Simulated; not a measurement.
# SiS2 under changes of volume

One of the cells (24.571 Å³/atom); the others are scaled copies at fixed shape and fractional positions:

```
CELL_PARAMETERS angstrom
-2.78200 4.77250 2.77600
2.78200 -4.77250 2.77600
2.78200 4.77250 -2.77600
ATOMIC_POSITIONS crystal
S 0.38180 0.70880 0.09060
S 0.61820 0.29120 0.90940
S 0.88180 0.79120 0.67300
S 0.11820 0.20880 0.32700
Si 0.25000 0.25000 0.00000
Si 0.75000 0.75000 0.00000
```

```yaml
Program: an electronic-structure code
Functional: PBEsol
Potentials_or_basis: all-electron LAPW, scalar-relativistic
Cutoff: 277 eV (chosen from the basis error)
Basis_error_allowed: 0.001 eV/atom
k_mesh: 7 × 7 × 7
Occupations: fermi-dirac, width 0.05 eV
Spin: no spin polarisation
```

```tsv
volume (Å³/atom)	energy over the lowest point (meV/atom)	pressure (GPa)	gap on the mesh (eV)	largest force (eV/Å)
23.097	?	?	?	?
23.589	14.14	3.9	2.76	0.875
24.080	4.70	2.3	2.73	0.514
24.571	0.15	0.7	2.69	0.180
25.063	0.00	-0.6	2.66	0.130
25.554	3.81	-1.8	2.62	0.418
26.046	11.19	-2.9	2.58	0.685
```

What does the run at 23.097 Å³/atom give?

Energy over the lowest point 28.98 meV/atom; pressure 5.8 GPa; gap on the mesh 2.79 eV; largest force 1.264 eV/Å.

Worked out: A Birch-Murnaghan fit of order 3 (a polynomial in V^(-2/3)) to the other rows has its minimum at 24.83 Å³/atom with B0 = V·E''(V) = 68 GPa and B' = 4.4 at fixed shape and positions, which overstates the stiffness. It gives 29.06 meV/atom at 23.097 Å³/atom, against the run's 28.98, and -dE/dV = 5.8 GPa, against 5.8. A straight line through the other rows of the gap, of slope -1.82 eV per unit of ln V, extrapolates to 2.80 eV, against the run's 2.79.

Energies are extrapolated to zero smearing.

Caveats: an odd mesh through Γ misses points on the zone boundary, where band edges often lie; forces of over 1 eV/Å show positions far from the minimum, so gaps and moduli don't describe the material at rest (some runs).

Time and hardware: 7 timed runs behind this (PBEsol single point; inputs of 6 atoms) took 23 to 24 s of wall time each (median 23 s), on 4 threads of Intel Xeon Platinum 8259CL (Skylake/Cascade Lake). Launch command: `dft run input.yaml --threads 4 --pin off --max-ram 12288MiB --backend cpu --events-out ev --progress --plain --runs-dir out`. The hosts were shared with other jobs. The program was a development build.
